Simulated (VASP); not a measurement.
# Energy along a vibration (SMASS = -2): POTIM multiplies the typed steps tenfold

With SMASS = -2 the atoms move by the velocities typed in POSCAR times POTIM, so POTIM scales the scanned displacements.

Each of these inputs has this fault, where another one for the same material works. The last column compares the two results.

| Material | Functional | What happens |
|---|---|---|
| AgI, R3m (no. 160) | LDA | harmonic frequency -14.41 in place of 3.002 THz |
| Mg, P4/nmm (no. 129) | PBE | harmonic frequency 48.73 in place of 7.253 THz |
| Li, P4/nmm (no. 129) | r2SCAN | harmonic frequency 100.2 in place of 11.42 THz |
| BaO, R3m (no. 160) | PBE | harmonic frequency 63.52 in place of 3.792 THz |
| InP, I4mm (no. 107) | r2SCAN | harmonic frequency 190.4 in place of 4.687 THz |
| CsBr, R3m (no. 160) | PBE | harmonic frequency 46.3 in place of 1.93 THz |
| NaCl, I4mm (no. 107) | PBE | harmonic frequency 184.6 in place of 5.227 THz |
| SrO, R3m (no. 160) | LDA | harmonic frequency 62.44 in place of 5.936 THz |

The input for AgI that works:

INCAR:
```
ALGO = Normal
EDIFF = 1E-7
ENCUT = 330
GGA = CA
IBRION = 0
ISMEAR = 0
ISYM = 0
IWAVPR = 11
KPAR = 2
LASPH = True
LCHARG = False
LREAL = False
LWAVE = False
NELMIN = 4
NSW = 9
POTIM = 1
PREC = Accurate
SIGMA = 0.03
SMASS = -2
```

KPOINTS:
```
Automatic mesh
0
Gamma
  4 4 4
  0 0 0
```

POSCAR:
```
AgI
1.0
    0.0000000000      3.2365000000      3.2365000000
    3.2365000000      0.0000000000      3.2365000000
    3.2365000000      3.2365000000      0.0000000000
I Ag
1 1
Direct
    0.2467215418      0.2467215418      0.2467215418
    0.0038570310      0.0038570310      0.0038570310

    0.0053053649   0.0053053649   0.0053053649
   -0.0062416405  -0.0062416405  -0.0062416405
```

Commands:
```
cat potpaw_LDA.64/I/POTCAR potpaw_LDA.64/Ag/POTCAR > POTCAR
mpirun -np 2 vasp_std > vasp.out
```

Changes against the working input:
```
- POTIM = 1
+ POTIM = 10
```

The working inputs serve as the yardstick here. Their own meshes and cutoffs needn't be converged.

Run times: 24 timed runs behind this (inputs of 2 atoms) needed 9.8 s to 2.4 h of wall time each (median 2.2 min), on 2 MPI ranks of various AMD EPYC and Intel Xeon processors. For example: PBE relaxation (4 runs), 5.2 to 41 min each; LDA relaxation (2 runs), 8.7 to 30 min each; r2SCAN relaxation (2 runs), 1.9 to 2.4 h each. Each time covers all that its run computed. The hosts were shared, so the times are rough.
